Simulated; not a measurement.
## PbS: what changed settings do

The reference input for the program (plane-wave DFT with PAW):

```yaml
crystal:
  lattice:
    - [2.1126617058, 1.2197458045, 3.4519162518]
    - [-2.1126617058, 1.2197458045, 3.4519162518]
    - [0.0, -2.4394916091, 3.4519162518]
  atoms:
    - { symbol: Pb, position: [0.98056578, 0.98056578, 0.98056578] }
    - { symbol: S, position: [0.47503555, 0.47503555, 0.47503555] }
basis:
  ecutwfc: 420
kpoints:
  mp_grid: { grid: [6, 6, 6] }
hamiltonian:
  xc: pbe
scf:
  occupations: { method: gaussian, width: 0.1 }
output:
  forces: true
  stress: true
  eigenvalues: true
```

Command:

```bash
dft run input.yaml --threads 1 --pin off --max-ram 1331MiB --backend cpu --events-out ev --progress --plain --runs-dir out
```

The run converges in 6 SCF iterations on 32 irreducible k-points: pressure 0.90 GPa, largest force 0.011 eV/Å, gap on the sampled k-points 0.45 eV.

The inputs are trials, many of them unsound on purpose. Their numbers show the effect of the settings and aren't properties of the material. Each trial's input is given as a difference from the reference's; energies are extrapolated to zero smearing where there is one, and pressure is positive in compression. Charged cells sit in a uniform background, and their pressures hang on that convention.

Question: Trial 1 (volume scaled):

```diff
 crystal:
   lattice:
-    - [2.1126617058, 1.2197458045, 3.4519162518]
-    - [-2.1126617058, 1.2197458045, 3.4519162518]
-    - [0.0, -2.4394916091, 3.4519162518]
+    - [2.0043916455, 1.1572360561, 3.2750118381]
+    - [-2.0043916455, 1.1572360561, 3.2750118381]
+    - [0.0, -2.3144721123, 3.275011838]
 kpoints:
-  mp_grid: { grid: [6, 6, 6] }
+  mp_grid: { kspacing: 0.74 }
 scf:
-  occupations: { method: gaussian, width: 0.1 }
+  occupations: { method: tetrahedron }
```

What happens?

Answer: The run converges in 7 SCF iterations on 6 irreducible k-points: energy 69.4 meV per atom above the reference, pressure 11.62 GPa, largest force 0.097 eV/Å, gap on the sampled k-points 2.17 eV. It warns that the printed bands weren't solved further after the SCF; that forces and stress under tetrahedra may miss the energy's slope.

Question: Trial 2:

```diff
 basis:
-  ecutwfc: 420
+  ecutwfc: "44 Ry"
 scf:
+  convergence: { dr2_threshold: "1e-5 eV" }
```

How does this run end?

Answer: The run converges in 6 SCF iterations on 32 irreducible k-points: energy 0.50 meV per atom below the reference, pressure 0.89 GPa, largest force 0.011 eV/Å, gap on the sampled k-points 0.45 eV. It warns that the SCF threshold is loose for the forces; that the SCF threshold is loose for the stress.

Question: Trial 3:

```diff
 basis:
-  ecutwfc: 420
+  ecutwfc: 570
```

How does this run end?

Answer: The run converges in 6 SCF iterations on 32 irreducible k-points: energy 0.47 meV per atom below the reference, pressure 0.89 GPa, largest force 0.011 eV/Å, gap on the sampled k-points 0.45 eV.

Question: Trial 4:

```diff
 kpoints:
-  mp_grid: { grid: [6, 6, 6] }
+  mp_grid: { grid: [1, 2, 7], shift: [0.25, 0.25, 0.25] }
 hamiltonian:
-  xc: pbe
+  xc: lda
```

How does this run end?

Answer: The run converges in 6 SCF iterations on 14 irreducible k-points: pressure -4.05 GPa, largest force 0.039 eV/Å, gap on the sampled k-points 2.41 eV. It warns that the mesh lowers the symmetry.

Question: Trial 5:

```diff
+total_charge: -2
 basis:
-  ecutwfc: 420
+  ecutwfc: 510
 kpoints:
-  mp_grid: { grid: [6, 6, 6] }
+  mp_grid: { grid: [3, 3, 3], shift: [0, 0, 0.5] }
 hamiltonian:
+  hubbard: { sites: [{ species: S, l: p, u_eff: 3.9 }], projectors: atomic }
+  pseudopotentials: { kind: nc }
 scf:
-  occupations: { method: gaussian, width: 0.1 }
+  occupations: { method: fermi_dirac, width: "1000 K" }
```

How does this run end?

Answer: The run converges in 9 SCF iterations on 10 irreducible k-points: pressure 4.36 GPa (with the neutralising background of the charged cell), largest force 0.285 eV/Å, no gap. It warns that the cutoff lies under the recommended one, 850 eV for these potentials; that the count of filled bands differs between k-points; that the mesh lowers the symmetry. Under a U the state reached may not be the lowest.

Question: Trial 6:

```diff
 basis:
-  ecutwfc: 420
+  ecutwfc: 450
 kpoints:
-  mp_grid: { grid: [6, 6, 6] }
+  mp_grid: { grid: [5, 1, 1] }
+  band_path: { path: [VBM, CBM], npoints: 5 }
 scf:
-  occupations: { method: gaussian, width: 0.1 }
+  occupations: { method: fermi_dirac }
+  mixing: { beta: 0.13 }
+  initial_density: { chi_scale: 0, normalization: atom }
+  max_iter: 80
+  convergence: { dr2_threshold: "1e-10 eV" }
+accuracy: medium
```

What happens?

Answer: The run converges in 13 SCF iterations on 3 irreducible k-points: energy 2.54 eV per atom above the reference, pressure 20.16 GPa, largest force 0.337 eV/Å. It warns that the mesh lowers the symmetry.

Question: Trial 7:

```diff
 hamiltonian:
-  xc: pbe
+  xc: PBE96
 scf:
+  max_iter: 80
+  convergence: { dr2_threshold: "1e-10 eV" }
 output:
-  eigenvalues: true
+  eigenvalues: false
```

What does the program give?

Answer: The program refuses the input:

```text
Error: YAML parse error: error: line 14 column 7: hamiltonian.xc: unknown variant `PBE96`, expected one of `lda`, `lda-pw`, `pw92`, `pbe`, `pbesol`, `rpbe`, `revpbe`, `blyp`, `pbe0`, `revpbe0`, `b3lyp`, `b3lyp5`, `hse06`, `wpbeh`, `hiss`, `lc_wpbe`, `cam_b3lyp`, `hf`, `r2scan` …
```

Next try, with these keys changed back:

```diff
 hamiltonian:
-  xc: PBE96
+  xc: pbe
```

The run converges in 8 SCF iterations on 32 irreducible k-points: the reference's energy to 0.01 meV per atom, pressure 0.90 GPa, largest force 0.011 eV/Å.

Question: Trial 8:

```diff
 kpoints:
-  mp_grid: { grid: [6, 6, 6] }
+  mp_grid: { grid: [2, 5, 4], shift: [0.5, 0.5, 0] }
```

What does the program give?

Answer: The run converges in 6 SCF iterations on 20 irreducible k-points: energy 41.3 meV per atom below the reference, pressure 0.48 GPa, largest force 0.035 eV/Å, gap on the sampled k-points 2.16 eV. It warns that the mesh lowers the symmetry.

Question: Trial 9:

```diff
 kpoints:
-  mp_grid: { grid: [6, 6, 6] }
+  mp_grid: { kspacing: 0.45 }
 hamiltonian:
-  xc: pbe
+  xc: lda
 scf:
-  occupations: { method: gaussian, width: 0.1 }
+  occupations: { method: gaussian, width: "0.01 Ry" }
+  max_iter: 100
```

How does this run end?

Answer: The run converges in 6 SCF iterations on 19 irreducible k-points: pressure -3.90 GPa, largest force 0.008 eV/Å, gap on the sampled k-points 1.25 eV.

Question: Trial 10:

```diff
 kpoints:
-  mp_grid: { grid: [6, 6, 6] }
+  mp_grid: { kspacing: 0.44 }
 hamiltonian:
+  hubbard:
+    sites: [{ species: S, l: p, u_eff: 1.0 }]
+    projectors: ortho-atomic
```

What happens?

Answer: The run converges in 8 SCF iterations on 19 irreducible k-points: pressure 0.99 GPa, largest force 0.022 eV/Å, gap on the sampled k-points 1.42 eV.

Wall time of the runs with 2 atoms in the input, where recorded: LDA single point (2 runs), 2.5 to 3.1 s each; PBE+U single point (2 runs), 3.4 to 4.1 s each; PBE single point (7 runs), 1.8 to 29 s each. They ran on one thread (processor not recorded). Each time covers all that its run computed. The program was a development build.
